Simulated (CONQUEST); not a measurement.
InTe under changes of volume

One of the cells (29.218 Å³/atom); the others are scaled copies at fixed shape and fractional positions:

```
Te In
1.0
     4.35578    0.00000    0.00000
     0.00000    4.35578    0.00000
     0.00000    0.00000    6.16000
Te In
2 2
Cartesian
  0.0000 0.0000 3.0800
  2.1779 2.1779 0.0000
  0.0000 0.0000 0.0000
  2.1779 2.1779 3.0800
```

```yaml
Program: CONQUEST 1.3
Functional: PBE
Potentials_or_basis: PseudoDojo NC PBE, DZP, grid of 48 × 48 × 60 points
k_mesh: 6 × 6 × 5
Occupations: fermi-dirac, width 0.05 eV
Spin: no spin polarisation
```

```csv
volume (Å³/atom),energy over the lowest point (meV/atom),pressure (GPa)
27.465,75.39,7.2
28.049,51.96,5.7
28.634,33.68,4.4
29.218,?,?
29.802,9.40,2.3
30.387,3.08,1.2
30.971,0.00,0.5
```

Task: What does the run at 29.218 Å³/atom give?

Result: Energy over the lowest point 19.61 meV/atom; pressure 3.4 GPa.

Worked out: A Birch-Murnaghan fit of order 3 (a polynomial in V^(-2/3)) to the other rows has its minimum at 31.26 Å³/atom, just outside them, with B0 = V·E''(V) = 43 GPa and B' = 3.9. It gives 19.51 meV/atom at 29.218 Å³/atom, against the run's 19.61, and -dE/dV = 3.3 GPa, against 3.4.

Energies are extrapolated to zero smearing.

Caveats: the basis of atomic orbitals isn't converged, which shifts pressures, moduli and gaps; the run breaks the cell's symmetry a little.

Cost: 7 timed runs behind this (PBE equation of state) took 44 to 54 s of wall time each (median 49 s), on one thread of Intel Xeon 6975P-C (Granite Rapids). Launch command: `Conquest`. The hosts were shared, so the times are rough.
